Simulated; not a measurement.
**AgAu: the effect of functional**

Crystal: AgAu.

```
Au Ag
1.0
     2.99273    0.00000    0.00000
    -1.49637    2.59178    0.00000
     0.00000    0.00000    4.78902
Au Ag
1 1
Direct
  0.66667 0.33333 0.00000
  0.00000 0.00000 0.50000
```

The cell comes from a database or a generator and needn't be the stable form of this composition.

The cell isn't the ideal one: volume scaled by 1.06.

Alike in all runs:

* Program: an electronic-structure code
* Task: single point
* Potentials or basis: all-electron LAPW, scalar-relativistic
* Cutoff: 232 eV (chosen from the basis error)
* Basis error allowed: 0.001 eV/atom
* k mesh: 10 × 10 × 6
* Occupations: fermi-dirac, width 0.05 eV
* Spin: no spin polarisation

```csv
functional,pressure (GPa)
LDA,-14.5
PBEsol,-10.4
r2SCAN,?
```

**Question.** What does the run with functional r2SCAN give?

**Answer.** Pressure -6.4 GPa.

Runs at the PBE level aren't shown here.

Wall-clock times with 2 atoms in the input: LDA single point, 36 s; PBEsol single point, 43 s; r2SCAN single point, 47 s. They ran on one thread of Intel Xeon at 2.7 GHz. The times give a sense of scale, and aren't a controlled comparison. The hosts were shared, and the program was a development build.
